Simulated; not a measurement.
**Stress against strain in BP**

```yaml
crystal:
  lattice:
    - [0.00000, 2.26900, 2.26900]
    - [2.26900, 0.00000, 2.26900]
    - [2.26900, 2.26900, 0.00000]
  atoms:
    - { symbol: B, position: [0.00000, 0.00000, 0.00000] }
    - { symbol: P, position: [0.75000, 0.75000, 0.75000] }
```

Atoms are numbered in the order listed.

Conventional cell: a = 4.538 Å, b = 4.538 Å, c = 4.538 Å, α = 90.00°, β = 90.00°, γ = 90.00°. B (atom 1) has 4 P at 1.97 Å as nearest neighbours. Around P (atom 2) lie 4 B at 1.97 Å.

The cell comes from COD entry 9008835, which wasn't checked; take it as a given geometry.

Theory: DFT, LDA, all-electron LAPW, scalar-relativistic.

Sampling and basis: a Γ-centred 15×15×15 k mesh, Fermi–Dirac smearing of 0.05 eV, basis error target 1 meV/atom, no spin polarisation.

The strain is applied along the Cartesian axes of the cell as listed (the other components stay zero). Fractional coordinates are held (clamped ions).

σ is the change of stress from the unstrained cell, whose pressure is -5.24 GPa (positive in compression); in σ tension is positive, so slopes are stress–strain coefficients at that pressure.

Only quantities that a quadratic follows smoothly over the whole series are listed; rougher ones are left out.

```
    εzz  σzz (GPa)  σxx (GPa)
-0.0300     -10.34      -2.34
-0.0200      -6.82      -1.48
-0.0100      -3.37      -0.70
 0.0000       0.00       0.00
 0.0200       6.53       1.19
 0.0300       9.68       1.68
```

Problem. Fit the series and read off the stiffness at zero strain.

Solution. Least-squares fits y = p0 + p1 x + p2 x² to the rows give σzz (GPa): p1 = 334, p2 = -370; σxx (GPa): p1 = 66.9, p2 = -370. So C11 = 334 GPa and C12 = 67 GPa, which gives B = (C11 + 2 C12)/3 = 156 GPa.

Problem. One run, at εzz = 0.0100, is withheld. Predict its row.

Solution. The fits give 3.30, 0.64; the run gave 3.30, 0.63.

Cost: 7 timed runs behind this (inputs of 2 atoms) took 19 to 40 s of wall time each (median 39 s), on one thread of Arm Neoverse V1. Launch command: `dft run input.yaml --threads 1 --pin off --max-ram 3072MiB --backend cpu --events-out ev --progress --plain --runs-dir out`. The hosts were shared with other jobs. The program was a development build.
